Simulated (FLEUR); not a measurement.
# AgAu (R-3m) in FLEUR: further runs

One crystal, AgAu, is run at these levels: PBEsol; tasks: single point.

All numbers are computed with FLEUR MaX-R8.1 (later development tree); they aren't measurements. Logs are shortened: lines on timing, memory, paths and dates and some standing lists are left out, and cuts for length are marked.

## 1. The cell of the first run

Symmetry: R-3m, No. 166, trigonal system. Conventional cell: a = 2.915 Å, b = 2.915 Å, c = 13.624 Å, α = 90.00°, β = 90.00°, γ = 120.00°. Au (site symmetry -3m) is surrounded by 6 Ag at 2.83 Å and 6 Au at 2.92 Å. Ag (site symmetry -3m) has 6 Au at 2.83 Å and 6 Ag at 2.92 Å as nearest neighbours.

The cell comes from a database or a generator and needn't be the stable form of this composition.

## 2. Single point, PBEsol, 16.71 Å³/atom (strain component 3 = -0.04)

Input file inp.xml:

```xml
<?xml version="1.0" encoding="UTF-8" standalone="no"?>
<fleurInput fleurInputVersion="0.39">
   <comment>
      AgAu                                                                                                
   </comment>
   <calculationSetup>
      <cutoffs Kmax="4.39" Gmax="13.6" GmaxXC="13.6" numbands="0"/>
      <scfLoop itmax="60" minDistance="0.00001" maxIterBroyd="15" imix="Anderson" alpha="0.05" precondParam="0.0" spinf="2.0" sdNocoIR="T"/>
      <coreElectrons ctail="T" frcor="F" kcrel="0" coretail_lmax="0"/>
      <xcFunctional name="PBEs" relativisticCorrections="F"/>
      <magnetism jspins="1"/>
      <soc l_soc="F" theta="0.0" phi="0.0" spav="F"/>
      <expertModes spex="0" secvar="F"/>
      <geometryOptimization l_f="T" forcealpha="1.0" forcemix="BFGS" epsdisp="0.0005" epsforce="0.0002"/>
      <ldaU l_linMix="F" mixParam="0.05" spinf="1.0"/>
   </calculationSetup>
   <cell>
      <bzIntegration valenceElectrons="38.0" mode="hist" fermiSmearingEnergy="0.00183747">
         <kPointListSelection listName="default-1"/>
         <!-- k-points included here -->
         <xi:include xmlns:xi="http://www.w3.org/2001/XInclude" href="kpts.xml"> </xi:include>
      </bzIntegration>
      <!-- symmetry operations included here -->
      <xi:include xmlns:xi="http://www.w3.org/2001/XInclude" href="sym.xml"> </xi:include>
      <bulkLattice scale="1.0">
         <bravaisMatrix>
            <row-1>    2.7544418713588628     1.5902777558249404     8.5820313905591181</row-1>
            <row-2>   -2.7544418713588628     1.5902777558249404     8.5820313905591181</row-2>
            <row-3>    0.0000000000000000    -3.1805555118388531     8.5820313905591181</row-3>
         </bravaisMatrix>
      </bulkLattice>
   </cell>
   <atomSpecies>
      <species name="Gold (Au)" element="Au" atomicNumber="79">
         <mtSphere radius="2.23" gridPoints="751" logIncrement="0.018"/>
         <atomicCutoffs lmax="9" lnonsphr="9"/>
         <electronConfig flipSpins="F">
            <coreConfig>(1s1/2) (2s1/2) (2p1/2) (2p3/2) (3s1/2) (3p1/2) (3p3/2) (4s1/2) (3d3/2) (3d5/2) (4p1/2) (4p3/2) (4d3/2) (4d5/2) (4f5/2) (4f7/2)</coreConfig>
            <valenceConfig>(5s1/2) (5p1/2) (5p3/2) (6s1/2) (5d3/2) (5d5/2)</valenceConfig>
            <stateOccupation state="(6s1/2)" spinUp="0.500000" spinDown="0.500000"/>
         </electronConfig>
         <energyParameters s="6" p="6" d="5" f="5"/>
         <lo type="SCLO" l="0" n="5" eDeriv="0"/>
         <lo type="SCLO" l="1" n="5" eDeriv="0"/>
         <lo type="SCLO" l="1" n="5" eDeriv="1"/>
         <lo type="SCLO" l="2" n="5" eDeriv="2"/>
         <lo type="SCLO" l="3" n="5" eDeriv="2"/>
      </species>
      <species name="Silver (Ag)" element="Ag" atomicNumber="47">
         <mtSphere radius="2.44" gridPoints="843" logIncrement="0.015"/>
         <atomicCutoffs lmax="10" lnonsphr="10"/>
         <electronConfig flipSpins="F">
            <coreConfig>(1s1/2) (2s1/2) (2p1/2) (2p3/2) (3s1/2) (3p1/2) (3p3/2) (3d3/2) (3d5/2)</coreConfig>
            <valenceConfig>(4s1/2) (4p1/2) (4p3/2) (5s1/2) (4d3/2) (4d5/2)</valenceConfig>
            <stateOccupation state="(5s1/2)" spinUp="0.500000" spinDown="0.500000"/>
         </electronConfig>
         <energyParameters s="5" p="5" d="4" f="4"/>
         <lo type="SCLO" l="0" n="4" eDeriv="0"/>
         <lo type="SCLO" l="1" n="4" eDeriv="0"/>
         <lo type="SCLO" l="1" n="4" eDeriv="1"/>
         <lo type="SCLO" l="2" n="4" eDeriv="2"/>
         <lo type="SCLO" l="3" n="4" eDeriv="2"/>
      </species>
   </atomSpecies>
   <atomGroups>
      <atomGroup species="Gold (Au)">
         <relPos label="                   1">1.000/2.000 1.000/2.000 1.000/2.000</relPos>
         <force calculate="T" relaxXYZ="TTT"/>
      </atomGroup>
      <atomGroup species="Silver (Ag)">
         <relPos label="                   2">.0000000000 .0000000000 .0000000000</relPos>
         <force calculate="T" relaxXYZ="TTT"/>
      </atomGroup>
   </atomGroups>
   <output dos="F" band="F" slice="F">
      <checks vchk="F" cdinf="F"/>
      <bandDOS minEnergy="-.5*Htr" maxEnergy="0.5*Htr" sigma="0.015" storeEVData="T"/>
      <vacuumDOS vacdos="F" integ="F" star="F" nstars="0" locx1="0.0" locy1="0.0" locx2="0.0" locy2="0.0" nstm="0" tworkf="0.0"/>
      <unfoldingBand unfoldBand="F" supercellX="1" supercellY="1" supercellZ="1"/>
      <plotting iplot="0" polar="F">
         <plot TwoD="T" vec1="  1.0  0.0  0.0" vec2="  0.0  1.0  0.0" vec3="  0.0  0.0  1.0" zero="  0.0  0.0  0.0" file="plot"/>
      </plotting>
      <chargeDensitySlicing numkpt="0" minEigenval="0.0" maxEigenval="0.0" nnne="0" pallst="F"/>
      <specialOutput eonly="F"/>
      <moessbauerParams electricFieldGradient="T" isomerShift="T" coreHyperfine="T" valenceHyperfine="T"/>
      <magneticCircularDichroism mcd="F" energyLo="-10.0" energyUp="0.0"/>
   </output>
  <!-- We include the file relax.xml here to enable relaxations (see documentation) -->
  <xi:include xmlns:xi="http://www.w3.org/2001/XInclude" href="relax.xml"> <xi:fallback/> </xi:include>
</fleurInput>
```

Input file crystal.txt:

```
AgAu
&input cartesian=F /
1.4575878671  0.8415387474  4.5414154352
-1.4575878671  0.8415387474  4.5414154352
0.0000000000  -1.6830774949  4.5414154352
1.8897261246
1.0 1.0 1.0

2
79 0.5000000000  0.5000000000  0.5000000000
47 0.0000000000  0.0000000000  0.0000000000

&kpt div1=9 div2=9 div3=9 gamma=T /
```

Potentials or basis: all-electron, FLAPW.

Started as:

```sh
$ inpgen -f crystal.txt -profile fastHighL
$ # inp.xml edited to the form shown
$ fleur_MPI
```

What it wrote:

```text
Welcome to FLEUR        (www.flapw.de)
      MaX-Release 8.1          (www.max-centre.eu)

 ========== k-point set info ==========
 Selected k-point list: default-1
 k-point list type: mesh
 9 x 9 x 9
 Number of k points: 85

 ------------Calculation Setup---------------------------
 Number of MPI-tasks      :            1
 Number of PE/node        :            1
 Number of OMP-threads    :            1
 Most efficient MPI parallelization for:
           1           5          17          85
 Additional eigenvalue parallelization possible
 Number of basis functions:          403
 Approximate size of matrices (H+S) per k-point:         0.002 GB
 --------------------------------------------------------
 Iteration:     1   Distance:      14.44928617 me/bohr^3
 Iteration:     2   Distance:      12.70979897 me/bohr^3
 Iteration:     3   Distance:       5.56251031 me/bohr^3
 Iteration:     4   Distance:       2.34808713 me/bohr^3
 Iteration:     5   Distance:       1.69572678 me/bohr^3
 Iteration:     6   Distance:       0.68870043 me/bohr^3
 Iteration:     7   Distance:       0.66835767 me/bohr^3
 Iteration:     8   Distance:       0.20518183 me/bohr^3
 Iteration:     9   Distance:       0.04951019 me/bohr^3
 Iteration:    10   Distance:       0.03827701 me/bohr^3
 Iteration:    11   Distance:       0.00376054 me/bohr^3
 Iteration:    12   Distance:       0.00085698 me/bohr^3
 Iteration:    13   Distance:       0.00069774 me/bohr^3
 Iteration:    14   Distance:       0.00013338 me/bohr^3
 Iteration:    15   Distance:       0.00002910 me/bohr^3
 Iteration:    16   Distance:       0.00002636 me/bohr^3
 Iteration:    17   Distance:       0.00001257 me/bohr^3
 Iteration:    18   Distance:       0.00000722 me/bohr^3

 ********************************************************************
 Run finished successfully
 Stop message:
   Structural relaxation: Done
 ********************************************************************
```

Wall time 3.4 min (1 thread of Arm Neoverse V2, shared host); peak memory 0.08 GiB.

Results:

```yaml
Free_energy: -662800.5248 eV
Band_gap_on_the_k_mesh: none (metal or under the smearing width)
Valence_electrons_inside_the_program's_atomic_spheres: Au 16.52; Ag 17.64 (radii Au 2.23, Ag 2.44 bohr)
```

## 3. Single point, PBEsol, 17.06 Å³/atom (strain component 3 = -0.02)

inp.xml: that of step 2 with these lines changed.

```diff
@@ -26,5 +26,5 @@
          <bravaisMatrix>
-            <row-1>    2.7544418713588628     1.5902777558249404     8.5820313905591181</row-1>
-            <row-2>   -2.7544418713588628     1.5902777558249404     8.5820313905591181</row-2>
-            <row-3>    0.0000000000000000    -3.1805555118388531     8.5820313905591181</row-3>
+            <row-1>    2.7544418713588628     1.5902777558249404     8.7608237110697846</row-1>
+            <row-2>   -2.7544418713588628     1.5902777558249404     8.7608237110697846</row-2>
+            <row-3>    0.0000000000000000    -3.1805555118388531     8.7608237110697846</row-3>
          </bravaisMatrix>
@@ -34,3 +34,3 @@
       <species name="Gold (Au)" element="Au" atomicNumber="79">
-         <mtSphere radius="2.23" gridPoints="751" logIncrement="0.018"/>
+         <mtSphere radius="2.23" gridPoints="761" logIncrement="0.017"/>
          <atomicCutoffs lmax="9" lnonsphr="9"/>
```

Input file crystal.txt:

```
AgAu
&input cartesian=F /
1.4575878671  0.8415387474  4.6360282567
-1.4575878671  0.8415387474  4.6360282567
0.0000000000  -1.6830774949  4.6360282567
1.8897261246
1.0 1.0 1.0

2
79 0.5000000000  0.5000000000  0.5000000000
47 0.0000000000  0.0000000000  0.0000000000

&kpt div1=9 div2=9 div3=9 gamma=T /
```

Potentials or basis: all-electron, FLAPW.

Started as:

```sh
$ inpgen -f crystal.txt -profile fastHighL
$ # inp.xml edited to the form shown
$ fleur_MPI
```

Wall time 3.5 min (1 thread of Arm Neoverse V2, shared host); peak memory 0.08 GiB.

Results (log left out):

| Property | Result |
| --- | --- |
| Free energy | -662800.5416 eV |
| Band gap on the k mesh | none (metal or under the smearing width) |
| Valence electrons inside the program's atomic spheres | Au 16.51; Ag 17.61 (radii Au 2.23, Ag 2.44 bohr) |
